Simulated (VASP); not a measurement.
A run of VASP 6.6.1 is set up as follows.

File INCAR:

```
SYSTEM = KNbO3
  ALGO = Normal
  EDIFF = 1E-7
  ENCUT = 520
  GGA_COMPAT = .FALSE.
  ISIF = 2
  ISMEAR = -5
  IVDW = 11
  LASPH = .TRUE.
  LCHARG = .FALSE.
  LMAXMIX = 4
  LMIXTAU = .TRUE.
  LORBIT = 11
  LREAL = .FALSE.
  LSORBIT = .TRUE.
  LWAVE = .FALSE.
  MAGMOM = 0 0 0 0 0 0 0 0 0 0 0 0 0 0 0
  METAGGA = TPSS
  NBANDS = 55
  NEDOS = 1001
  NELM = 80
  PREC = Accurate
  SIGMA = 0.01
```

File KPOINTS:

```
k-points
0
G
  5 5 5
  0 0 0
```

File POSCAR:

```
KNbO3
1.0
    4.0615700000     -0.0048590000      0.0031110000
   -0.0048590000      4.0004640000      0.0190500000
    0.0031110000      0.0190500000      4.0258470000
Nb K O
1 1 3
Direct
    0.5000000000      0.5000000000      0.5000000000
    0.0000000000      0.0000000000      0.0000000000
    0.5000000000      0.5000000000      0.0000000000
    0.5000000000      0.0000000000      0.5000000000
    0.0000000000      0.5000000000      0.5000000000
```

Potentials or basis: VASP PAW PBE potentials, release 64 (Nb_sv, K_sv, O).

Launch:

```bash
$ cat potpaw_PBE.64/Nb_sv/POTCAR potpaw_PBE.64/K_sv/POTCAR potpaw_PBE.64/O/POTCAR > POTCAR
$ mpirun -np 1 vasp_ncl > vasp.out
```

(1) Predict the pressure.

(2) Estimate the dispersion energy per atom.

Answers

(1) -3.3 GPa.

(2) -0.261 eV.

Caveat: the PAW data sets were made with another functional, which shifts forces and pressure a little.

Run time: the VASP run behind this (5 atoms in its input) needed 35 min on one MPI rank of AMD EPYC 9R45 (Zen 5). The host was shared with other jobs.
